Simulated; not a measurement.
# Step by step: LiIn, 15 steps of 3.0 fs from 300 K

The calculation used DFT, r2SCAN, all-electron LAPW, scalar-relativistic.

Command: `dft run input.yaml --threads 2 --pin off --max-ram 6144MiB --backend cpu --events-out ev --progress --plain --runs-dir out` The run took 10 min on 2 threads of Arm Neoverse V1, on a shared host, peak memory 0.61 GiB.

```yaml
crystal:
  lattice:
    - [0.0, 3.393, 3.393]
    - [3.393, 0.0, 3.393]
    - [3.393, 3.393, 0.0]
  atoms:
    - { symbol: Li, position: [0.5, 0.5, 0.5] }
    - { symbol: Li, position: [0.75, 0.75, 0.75] }
    - { symbol: In, position: [0.0, 0.0, 0.0] }
    - { symbol: In, position: [0.25, 0.25, 0.25] }
kpoints:
  mp_grid: { grid: [5, 5, 5] }
scf:
  occupations: { method: fermi_dirac, width: 0.08 }
hamiltonian:
  xc: r2scan
  pseudopotentials: { kind: all_electron, lapw: { basis_error: 0.001 } }
output:
  forces: true
  stress: true
md:
  timestep: 3.0
  n_steps: 15
  ensemble: nve
  temperature: 300
  initial_velocities: maxwell_boltzmann
  seed: 865278
```

Spin–orbit coupling is left out, though it moves levels of the heavy atoms by tenths of an eV or more.

The cell comes from COD entry 1539527, which wasn't checked; take it as a given geometry. It is an old determination, and later ones may differ.

Each frame lists Cartesian positions (Å) and forces (eV/Å). Free energies count from the first step, -320548.2287 eV.

Step 0 (t = 0.0 fs): E = 0.0 meV, T = 300 K, conserved energy 0.0 meV

```
Li    3.3930    3.3930    3.3930     0.000   0.000   0.000
Li    5.0895    5.0895    5.0895     0.000   0.000   0.000
In    0.0000    0.0000    0.0000     0.000   0.000   0.000
In    1.6965    1.6965    1.6965     0.000   0.000   0.000
```

Step 1 (t = 3.0 fs): E = +1.3 meV, T = 297 K, conserved energy 0.0 meV

```
Li    3.3950    3.4129    3.3824    -0.010  -0.007   0.011
Li    5.0798    5.1302    5.0773     0.016  -0.046   0.010
In    0.0011   -0.0007   -0.0023    -0.016   0.023   0.014
In    1.6958    1.6935    1.7002     0.009   0.029  -0.035
```

Step 2 (t = 6.0 fs): E = +5.4 meV, T = 286 K, conserved energy 0.0 meV

```
Li    3.3969    3.4327    3.3720    -0.021  -0.014   0.022
Li    5.0703    5.1704    5.0652     0.034  -0.092   0.023
In    0.0023   -0.0013   -0.0046    -0.034   0.047   0.024
In    1.6952    1.6905    1.7039     0.021   0.059  -0.069
```

Step 3 (t = 9.0 fs): E = +12.0 meV, T = 269 K, conserved energy 0.0 meV

```
Li    3.3985    3.4523    3.3619    -0.033  -0.022   0.034
Li    5.0612    5.2093    5.0534     0.053  -0.138   0.037
In    0.0034   -0.0019   -0.0069    -0.055   0.071   0.032
In    1.6945    1.6876    1.7075     0.035   0.089  -0.102
```

Step 4 (t = 12.0 fs): E = +20.9 meV, T = 246 K, conserved energy 0.0 meV

```
Li    3.3997    3.4716    3.3521    -0.045  -0.031   0.046
Li    5.0527    5.2466    5.0420     0.072  -0.183   0.052
In    0.0044   -0.0025   -0.0092    -0.077   0.094   0.036
In    1.6939    1.6847    1.7110     0.050   0.119  -0.135
```

Step 5 (t = 15.0 fs): E = +31.7 meV, T = 219 K, conserved energy +0.1 meV

```
Li    3.4003    3.4906    3.3430    -0.058  -0.041   0.059
Li    5.0452    5.2816    5.0313     0.092  -0.227   0.069
In    0.0054   -0.0030   -0.0114    -0.101   0.117   0.039
In    1.6933    1.6819    1.7144     0.067   0.151  -0.167
```

Step 6 (t = 18.0 fs): E = +43.8 meV, T = 188 K, conserved energy +0.1 meV

```
Li    3.4003    3.5091    3.3346    -0.070  -0.053   0.071
Li    5.0389    5.3137    5.0215     0.111  -0.268   0.085
In    0.0064   -0.0034   -0.0136    -0.124   0.139   0.040
In    1.6928    1.6793    1.7177     0.084   0.182  -0.197
```

Step 7 (t = 21.0 fs): E = +56.5 meV, T = 155 K, conserved energy +0.2 meV

```
Li    3.3993    3.5269    3.3271    -0.081  -0.065   0.082
Li    5.0339    5.3425    5.0127     0.127  -0.306   0.102
In    0.0072   -0.0036   -0.0158    -0.146   0.158   0.042
In    1.6923    1.6768    1.7209     0.100   0.213  -0.226
```

Step 8 (t = 24.0 fs): E = +68.9 meV, T = 123 K, conserved energy +0.2 meV

```
Li    3.3973    3.5439    3.3206    -0.090  -0.079   0.092
Li    5.0305    5.3674    5.0052     0.140  -0.339   0.116
In    0.0079   -0.0038   -0.0179    -0.166   0.174   0.044
In    1.6919    1.6744    1.7239     0.116   0.244  -0.252
```

Step 9 (t = 27.0 fs): E = +80.3 meV, T = 94 K, conserved energy +0.3 meV

```
Li    3.3942    3.5599    3.3152    -0.096  -0.093   0.099
Li    5.0288    5.3881    4.9992     0.148  -0.366   0.128
In    0.0085   -0.0039   -0.0200    -0.181   0.187   0.050
In    1.6916    1.6722    1.7267     0.128   0.272  -0.277
```

Step 10 (t = 30.0 fs): E = +90.0 meV, T = 69 K, conserved energy +0.3 meV

```
Li    3.3899    3.5747    3.3111    -0.099  -0.107   0.104
Li    5.0290    5.4042    4.9947     0.151  -0.386   0.137
In    0.0090   -0.0037   -0.0221    -0.191   0.195   0.058
In    1.6914    1.6702    1.7293     0.138   0.298  -0.299
```

Step 11 (t = 33.0 fs): E = +97.2 meV, T = 51 K, conserved energy +0.3 meV

```
Li    3.3844    3.5882    3.3083    -0.098  -0.121   0.106
Li    5.0311    5.4155    4.9920     0.147  -0.398   0.141
In    0.0093   -0.0035   -0.0241    -0.194   0.199   0.071
In    1.6913    1.6685    1.7316     0.144   0.321  -0.318
```

Step 12 (t = 36.0 fs): E = +101.6 meV, T = 39 K, conserved energy +0.3 meV

```
Li    3.3776    3.6002    3.3068    -0.092  -0.135   0.104
Li    5.0351    5.4218    4.9910     0.137  -0.401   0.140
In    0.0095   -0.0031   -0.0261    -0.191   0.197   0.089
In    1.6913    1.6670    1.7338     0.146   0.339  -0.333
```

Step 13 (t = 39.0 fs): E = +103.2 meV, T = 35 K, conserved energy +0.3 meV

```
Li    3.3697    3.6105    3.3067    -0.083  -0.148   0.100
Li    5.0407    5.4231    4.9918     0.121  -0.396   0.134
In    0.0095   -0.0026   -0.0280    -0.181   0.191   0.111
In    1.6914    1.6657    1.7356     0.143   0.353  -0.345
```

Step 14 (t = 42.0 fs): E = +102.1 meV, T = 38 K, conserved energy +0.3 meV

```
Li    3.3608    3.6189    3.3077    -0.069  -0.160   0.093
Li    5.0479    5.4194    4.9943     0.099  -0.383   0.124
In    0.0094   -0.0019   -0.0298    -0.165   0.180   0.137
In    1.6916    1.6648    1.7372     0.135   0.363  -0.354
```

Step 15 (t = 45.0 fs):

```
Li    3.3509    3.6254    3.3100
Li    5.0563    5.4109    4.9983
In    0.0091   -0.0010   -0.0315
In    1.6919    1.6641    1.7386
```

(1) Give the energy and forces of step 15.

(2) What is the mean temperature over the last 8 frames?

Results:

(1) E = +98.8 meV, T = 46 K, conserved energy +0.3 meV
```
Li    3.3509    3.6254    3.3100    -0.051  -0.171   0.085
Li    5.0563    5.4109    4.9983     0.072  -0.362   0.110
In    0.0091   -0.0010   -0.0315    -0.144   0.165   0.164
In    1.6919    1.6641    1.7386     0.123   0.368  -0.359
```

(2) 62 K; so short a run of so small a cell isn't equilibrated.
